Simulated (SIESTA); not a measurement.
Runs of SIESTA 5.4.2 on MnAu. The structure is tetragonal, space group P4/mmm (No. 123). The conventional cell has a = 3.189 Å, b = 3.189 Å, c = 3.310 Å, α = 90.00°, β = 90.00°, γ = 90.00°. Around Au (site symmetry 4/mmm) lie 8 Mn at 2.80 Å and 4 Au at 3.19 Å. Around Mn (site symmetry 4/mmm) lie 8 Au at 2.80 Å and 4 Mn at 3.19 Å. The cell comes from a database or a generator and needn't be the stable form of this composition.

```csv
fixed moment (μB),pressure (GPa),moment (μB)
4.0,-1.5,4.00
3.0,(a),3.00
2.0,-13.1,2.00
5.0,5.5,5.00
```

Alike in all rows: task single point; level PBE; potentials or basis PseudoDojo 0.4 standard (PBE files), DZP (energy shift 0.003 Ry; two zetas on semicore shells); spin collinear, ferromagnetic start; cell as given; k mesh 8 × 8 × 8; smearing fermi-dirac 0.05 eV; grid cutoff 800 Ry; energy shift 0.003 Ry.

Task: Estimate the missing entries.

Result: (a) -7.6.

Caveats: short orbitals over semicore shells can move pressures by several GPa; the basis of atomic orbitals isn't converged, which shifts pressures, moduli and gaps; the total moment is fixed, so each spin has its own Fermi level; the moment is held away from its start (some runs).

Time and hardware: 4 timed runs behind this (PBE single point; inputs of 2 atoms) took 1.9 to 3.2 min of wall time each, on one thread of Intel Xeon Platinum 8488C (Sapphire Rapids). Launch command of the longest: `siesta MnAu.fdf > MnAu.out 2>&1`. The hosts were shared with other jobs, which can slow a run.
